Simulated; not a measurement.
NbIr:

```
Ir Nb
1.0
     2.85035    0.00000    0.00000
     0.00000    2.85035    0.00000
     0.00000    0.00000    3.86100
Ir Nb
1 1
Direct
  0.00000 0.00000 0.00000
  0.50000 0.50000 0.50000
```

```yaml
Program: an electronic-structure code
Task: relaxation of cell and atoms
Functional: PBE
Potentials_or_basis: built-in PAW
Cutoff: "420 eV (not typed: the program's choice for these potentials)"
k_mesh: 9 × 9 × 7
Occupations: fermi-dirac, width 0.05 eV
Spin: no spin polarisation
```

At the start: volume 15.68 Å³/atom.

**Question.** How do energy, volume and symmetry change on relaxing?

**Answer.** It ends after 5 steps and the volume is 16.04 Å³/atom (+2.3 %); space group P4/mmm (No. 123, to 0.05 Å).

The path:
| step | energy change (eV) | largest force (eV/Å) | volume (Å³) |
| --- | --- | --- | --- |
| 1 | 0.0000 | 0.0000 | 31.37 |
| 2 | -0.0143 | 0.0000 | 32.15 |
| 3 | -0.0145 | 0.0000 | 32.09 |
| 4 | -0.0145 | 0.0000 | 32.08 |
| 5 | -0.0148 | 0.0000 | 32.08 |

Final structure:
```
Ir Nb
1.0
     2.86467    0.00000    0.00000
     0.00000    2.86467    0.00000
     0.00000    0.00000    3.90964
Ir Nb
1 1
Direct
  0.00000 0.00000 0.00000
  0.50000 0.50000 0.50000
```

Caveat: the plane-wave basis is chosen anew once the cell has moved, so the energies of steps on either side of that aren't comparable.

Run time: the PBE cell relaxation behind this (2 atoms in its input) took 7.1 s (wall time) on 2 threads of Arm Neoverse V1, with a peak memory of 0.33 GiB. Command: `dft run input.yaml --threads 2 --pin off --max-ram 5632MiB --backend cpu --events-out ev --progress --plain --runs-dir out`. The host was shared, and the program was a development build.
